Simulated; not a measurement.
## NiPt: the effect of target pressure

Crystal: NiPt.

```
Pt Ni
1.0
     1.35360    0.78150    4.22965
    -1.35360    0.78150    4.22965
     0.00000   -1.56300    4.22965
Pt Ni
1 1
Direct
  0.50000 0.50000 0.50000
  0.00000 0.00000 0.00000
```

The cell comes from a database or a generator and needn't be the stable form of this composition.

Alike in all runs:

```yaml
Program: an electronic-structure code
Task: relaxation of cell and atoms
Functional: PBEsol
Potentials_or_basis: all-electron LAPW, scalar-relativistic
Basis_error_allowed: 0.001 eV/atom
k_mesh: 11 × 11 × 11
Occupations: fermi-dirac, width 0.05 eV
Spin: collinear spin, ferromagnetic start
Starting_moments: "[0.0, 1.0] μB"
```

Each run relaxes the cell or the atoms first.

| target pressure | relaxed volume (Å³/atom) | moment (μB) |
| --- | --- | --- |
| 0 GPa | 13.01 | 1.02 |
| 5 GPa | ? | ? |
| 10 GPa | 12.55 | 0.99 |
| 20 GPa | 12.17 | 0.96 |
| 30 GPa | 11.84 | 0.91 |

Q: What does the run with target pressure 5 GPa give?

A: Relaxed volume 12.77 Å³/atom; moment 1.01 μB.

Worked out: In Murnaghan's law V^(-B') rises as a straight line in P. The other rows fit best with B' = 4.3, V0 = 13.01 Å³/atom and B0 = 259 GPa, which gives 12.77 Å³/atom at 5 GPa, against the run's 12.77. A parabola through the other rows of the moment, of slope -0.0026 μB per GPa there, gives 1.01 μB, against the run's 1.01.

Cost: 5 timed runs behind this (PBEsol cell relaxation; inputs of 2 atoms) took 9.9 to 10 min of wall time each (median 10 min), on 2 threads of Intel Xeon at 2.5 GHz (Skylake/Cascade Lake). Launch command: `dft run input.yaml --threads 2 --pin off --max-ram 6144MiB --backend cpu --events-out ev --progress --plain --runs-dir out`. The hosts were shared, and the program was a development build.
